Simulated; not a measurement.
SrC2: convergence with ecutrho ratio

The system is SrC2.

```
CELL_PARAMETERS angstrom
2.51733 1.45338 2.30666
-2.51733 1.45338 2.30666
0.00000 -2.90676 2.30666
ATOMIC_POSITIONS crystal
Sr 0.00000 0.00000 0.00000
C 0.40844 0.40844 0.40844
C 0.59156 0.59156 0.59156
```

The cell comes from a database or a generator and needn't be the stable form of this composition.

* Program: an electronic-structure code
* Task: convergence study
* Functional: PBEsol
* Potentials or basis: PseudoDojo standard (PBEsol files)
* Cutoff: 1116 eV
* Density cutoff: 4463 eV
* k mesh: 6 × 6 × 6
* Occupations: fermi-dirac, width 0.1 eV
* Spin: spin-orbit coupling, no magnetisation

These are the settings of the first run; the series varies ecutrho ratio, with any setting tied to it.

Hardware: 2 threads of Arm Neoverse V1 (shared host).

```csv
ecutrho ratio,"energy less the tightest run, at zero smearing (meV/atom)",SCF cycles,CPU time (s),peak memory (GiB)
4,0.00,7,23,0.62
5,0.00,7,24,0.66
6,0.00,7,23,0.69
8,0.00,7,24,0.82
10,0.00,7,25,0.91
12,0.00,7,26,1
```

Against the tightest run, the energy stays within 1 meV/atom from 4 on. The tightest run that finished is the yardstick and may itself not be fully converged.
